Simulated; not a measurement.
# Property card for KZnAs

Theory: DFT PBE, scalar-relativistic, plane waves, PAW.

Cutoff 420 eV; k points 12×12×4 on the computed 6-atom cell (Γ-centred); Gaussian smearing, width 0.02 eV; no spin polarisation.

The structure is relaxed at this level of theory with its symmetry kept. Whether it is the stable form of this composition wasn't checked.

```
K Zn As
1.0
     4.26324    0.00000    0.00000
    -2.13162    3.69207    0.00000
     0.00000    0.00000   10.40781
K Zn As
2 2 2
Cartesian
  0.0000 0.0000 0.0000
  0.0000 0.0000 5.2039
  0.0000 2.4614 7.8059
  2.1316 1.2307 2.6020
  0.0000 2.4614 2.6020
  2.1316 1.2307 7.8059
```

| Property | Result |
| --- | --- |
| Space group | P6_3/mmc (No. 194) |
| Volume per atom | 27.30 Å³ |
| Formation energy from the elements' standard states (uncorrected) | -0.483 eV/atom |
| Kohn–Sham band gap | 0.26 eV, direct at Γ |
| Löwdin character of the top 1 eV of the valence band | As 4p 89 %, unprojected 6 % |
| Löwdin character of the lowest 1 eV of the conduction band | Zn 4s 25 %, As 4p 24 %, As 4s 22 %, K 4s 21 %, unprojected 7 % |
| Electron masses at the edge by Cartesian direction of the standard setting (m_e; degenerate bands sorted by energy; no spin-orbit coupling) | x: 0.026; y: 0.026; z: 0.33 |
| Hole masses at the edge by Cartesian direction of the standard setting (m_e; degenerate bands sorted by energy; no spin-orbit coupling) | x: 0.49, 0.024; y: 0.49, 0.024; z: 4.5, 4.5 |
| Bulk modulus | 27.3 GPa |
| Its pressure derivative | 4.0 |
| Bader charges (e) | K (2 in the cell) 0.75, Zn (2 in the cell) 0.29, As (2 in the cell) -1.04 |

Cost: 14 of the runs behind this took 4.4 s to 1.9 min of wall time each (median 63 s), on one thread (processor not recorded). For example: PBE fixed-volume relaxation (7 runs), 50 to 76 s each; PBE cell relaxation, 68 s; PBE single point, 1.9 min. Launch command of the longest: `dft run input.yaml --threads 1 --pin off --max-ram 2560MiB --backend cpu --events-out ev --progress --plain --runs-dir out`. Each time covers all that its run computed. The program was a development build.
